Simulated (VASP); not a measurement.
YSi2:

```
Y Si
1.0
     4.07549    0.00000    0.00000
    -2.03774    3.52947    0.00000
     0.00000    0.00000    3.99013
Y Si
1 2
Direct
  0.00000 0.00000 0.00000
  0.33333 0.66667 0.50000
  0.66667 0.33333 0.50000
```

The cell comes from a database or a generator and needn't be the stable form of this composition.

```yaml
Program: VASP 6.6.1
Task: relaxation of cell and atoms
Functional: PBE
Dispersion: D3(BJ)
Potentials_or_basis: VASP PAW PBE potentials, release 64 (Y_sv, Si)
Cutoff: 600 eV
k_mesh: 12 × 12 × 10
Occupations: gaussian, width 0.1 eV
Spin: no spin polarisation
```

At the start: pressure -3.0 GPa; volume 19.13 Å³/atom.

How do energy, volume and symmetry change on relaxing?

Over 5 steps the energy falls by 8.1 meV/atom and the volume is 18.42 Å³/atom (-3.7 %); space group P6/mmm (No. 191, to 0.05 Å).

The path:
| step | energy change (eV) | largest force (eV/Å) | pressure (GPa) | volume (Å³) |
| --- | --- | --- | --- | --- |
| 1 | 0.0000 | 0.0000 | -3.01 | 57.40 |
| 2 | -0.0177 | 0.0000 | 1.59 | 54.46 |
| 3 | -0.0214 | 0.0000 | 0.17 | 55.29 |
| 4 | -0.0237 | 0.0000 | 0.08 | 55.27 |
| 5 | -0.0242 | 0.0000 | 0.02 | 55.25 |

Final structure:
```cif
data_structure
_symmetry_space_group_name_H-M 'P 1'
_symmetry_Int_Tables_number 1
_cell_length_a 4.0523
_cell_length_b 4.0523
_cell_length_c 3.8854
_cell_angle_alpha 90.000
_cell_angle_beta 90.000
_cell_angle_gamma 120.000
_cell_volume 55.25
loop_
_atom_site_label
_atom_site_type_symbol
_atom_site_fract_x
_atom_site_fract_y
_atom_site_fract_z
_atom_site_occupancy
Y1 Y 0.00000 0.00000 0.00000 1
Si1 Si 0.33333 0.66667 0.50000 1
Si2 Si 0.66667 0.33333 0.50000 1
```

Caveat: pairwise dispersion overbinds metals, which lowers pressure and volume.

Timing: the PBE+D3(BJ) cell relaxation behind this (3 atoms in its input) needed 2.4 min of wall time on one MPI rank of Intel Xeon 6975P-C (Granite Rapids). Command: `mpirun -np 1 vasp_std > vasp.out`. The host was shared with other jobs.
